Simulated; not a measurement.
**AlH3O3: field gradients at two levels of theory**

Cell: a Materials Project structure (computed, not necessarily an observed phase), atoms as given.

Space group P-1 (No. 2); a = 5.0629, b = 5.1467, c = 5.5966 Å, α = 64.62°, β = 64.61°, γ = 61.44°.

```
site  Wyckoff  site symmetry       x       y       z
  Al       2i              1  0.3252  0.3331  0.0067
  H3       2i              1  0.4975  0.8462  0.4053
  H5       2i              1  0.1527  0.6253  0.3668
  H7       2i              1  0.8930  0.1361  0.2286
  O9       2i              1  0.5659  0.9362  0.2075
 O11       2i              1  0.3123  0.5543  0.2093
 O13       2i              1  0.9198  0.3138  0.2232
```

One atom of each set is listed.

First run. Level of theory: DFT, PBE, plane waves and PAW, scalar-relativistic, 420 eV cutoff, Γ-centred 5×5×4 k-points, Fermi–Dirac smearing 0.02 eV.

```tsv
site	V_zz (10²¹ V/m²)	η
Al	-0.22	0.76
H3	4.15	0.05
H5	4.10	0.06
H7	4.10	0.03
O9	12.11	0.49
O11	13.26	0.55
O13	11.77	0.33
```

Second run. The same atoms and settings, except that the functional is PBEsol.

(1) What does the second run give?

Results:

(1) 

```
site   V_zz     η  change of V_zz
  Al  -0.22  0.81            0.00
  H3   4.20  0.05           +0.05
  H5   4.15  0.06           +0.05
  H7   4.15  0.03           +0.05
  O9  11.60  0.50           -0.51
 O11  12.74  0.56           -0.52
 O13  11.27  0.34           -0.50
```

The largest change of V_zz is on O11, from 13.26 to 12.74. In per cent, |V_zz| changes by +1 on H, -4 on O (all sites that start above 0.5).

For the first run: The largest force is 0.7 eV/Å, so the atoms aren't at the calculated equilibrium and relaxing them would move these values.
For the second run: At this cell the principal stresses reach 5 GPa in size with PBEsol, which can matter for small gradients. The largest force is 0.6 eV/Å, so the atoms aren't at the calculated equilibrium and relaxing them would move these values.

Timing: of two timed runs behind this (inputs of 14 atoms), the shorter took 20 s of wall time and the longer 23 s, on one thread of Arm Neoverse V1. Launch command: `dft run input.yaml --threads 1 --pin off --max-ram 2560MiB --backend cpu --events-out ev --progress --plain --runs-dir out`. The hosts were shared with other jobs. The program was a development build.
